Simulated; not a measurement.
## 27Al fingerprints of the forms of AlH₃O₃

All values are calculated (DFT, PBE, plane waves and PAW, scalar-relativistic, 420 eV cutoff), not measured. Q(27Al) = 146.6 mb, I = 5/2. The cells come from the COD and the Materials Project (computed, not necessarily observed phases), with the atoms as given or relaxed (PBE, cell held). Calculated pressures reach 2 GPa in size and forces 0.4 eV/Å in them. Spin–orbit coupling is left out.

(1) Rank the structures by their largest 27Al |C_Q|, smallest first.
A. P2_12_12_1, 28 atoms in the cell run; Al site: 6 O at 1.91–1.96 Å
B. Cm, 14 atoms in the cell run; Al site: 6 O at 1.89–1.94 Å
C. Pnma, 28 atoms in the cell run; Al site: 6 O at 1.88–2.00 Å
D. Pc, 56 atoms in the cell run; Al sites: (1) 6 O at 1.84–2.04 Å. (2) 6 O at 1.81–2.14 Å. (3) 6 O at 1.85–2.02 Å. (4) 6 O at 1.84–2.06 Å.

## Answers

(1) B (1.62 MHz), A (2.29 MHz), C (4.86 MHz), D (10.1 MHz).

Timing: 4 timed runs behind this (inputs of 14 to 56 atoms) needed 33 to 94 s of wall time each, on one thread of various Arm Neoverse and Intel Xeon processors. The hosts were shared with other jobs. The program was a development build.
